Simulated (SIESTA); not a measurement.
The system is NiTe2 (Melonite).

```
Te Ni
1.0
     3.86100    0.00000    0.00000
    -1.93050    3.34372    0.00000
     0.00000    0.00000    5.29700
Te Ni
2 1
Direct
  0.66667 0.33333 0.75000
  0.33333 0.66667 0.25000
  0.00000 0.00000 0.00000
```

| Item | Value |
| --- | --- |
| Program | SIESTA 5.4.2 |
| Task | single point |
| Functional | PBE |
| Potentials or basis | PseudoDojo 0.4 standard (PBE files) |
| Basis | DZP (energy shift 0.003 Ry; two zetas on semicore shells) |
| Grid cutoff | 800 Ry |
| Energy shift | 0.003 Ry |
| k mesh | 8 × 8 × 5 |
| Occupations | fermi-dirac, width 0.05 eV |
| Spin | collinear spin, ferromagnetic start |
| Starting moments | [0.0, 0.0, 1.0] μB |

On this cell: pressure 3.2 GPa; largest force 0.340 eV/Å; net moment 0.00 μB per cell; band gap on the k mesh none (metal or under the smearing width).

The same run follows on a disturbed copy (atoms moved at random, drawn with an rms of 0.05 Å):

```
CELL_PARAMETERS angstrom
3.86100 0.00000 0.00000
-1.93050 3.34372 0.00000
0.00000 0.00000 5.29700
ATOMIC_POSITIONS crystal
Te 0.67467 0.33846 0.75023
Te 0.32365 0.66880 0.25286
Ni 0.98602 0.00587 0.99499
```

What does the disturbed cell give?

The energy (extrapolated to zero smearing) moves by +6.6 meV/atom; pressure 3.0 GPa; largest force 0.646 eV/Å; net moment 0.00 μB per cell; band gap on the k mesh none (metal or under the smearing width).

Forces in eV/Å, atoms in the order of the input:
```
Te  -0.407  0.058 -0.437
Te  -0.144  0.048  0.121
Ni   0.552 -0.106  0.317
```

Stress tensor (GPa, compression positive):
```
 3.02 -0.51  0.75
-0.51  3.07  0.01
 0.75  0.01  2.80
```

Caveats: short orbitals over semicore shells can move pressures by several GPa; the basis of atomic orbitals isn't converged, which shifts pressures, moduli and gaps.

Of two timed runs behind this (PBE single point; inputs of 3 atoms), the shorter took 2.3 min of wall time and the longer 2.5 min, on one thread of Arm Neoverse V1. Launch command of the longer: `siesta < NiTe2.fdf > NiTe2.out 2>&1`. The hosts were shared with other jobs, which can slow a run.
